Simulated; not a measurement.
# TaRu: the effect of functional

TaRu:

```
Ta Ru
1.0
     1.66508   -2.35712    0.00000
     1.66508    2.35712    0.00000
     0.00000    0.00000    4.18999
Ta Ru
1 1
Direct
  0.50000 0.50000 0.50000
  0.00000 0.00000 0.00000
```

The cell comes from a database or a generator and needn't be the stable form of this composition.

The cell isn't the ideal one: volume scaled by 1.02.

Alike in all runs:

- Program: an electronic-structure code
- Task: single point
- Potentials or basis: all-electron LAPW, scalar-relativistic
- Cutoff: 291 eV (chosen from the basis error)
- Basis error allowed: 0.001 eV/atom
- k mesh: 10 × 10 × 7
- Occupations: fermi-dirac, width 0.05 eV
- Spin: no spin polarisation

Task: One run gave: pressure -12.9 GPa. Which functional did it use?
A. LDA
B. r2SCAN
C. PBEsol

Result: C.

| functional | pressure (GPa) |
| --- | --- |
| LDA | -17.9 |
| PBEsol | -12.9 |
| r2SCAN | -9.5 |

Run times: 3 timed runs behind this (inputs of 2 atoms) took 59 to 73 s of wall time each, on one thread of Intel Xeon Platinum 8259CL (Skylake/Cascade Lake). The hosts were shared with other jobs. The program was a development build.
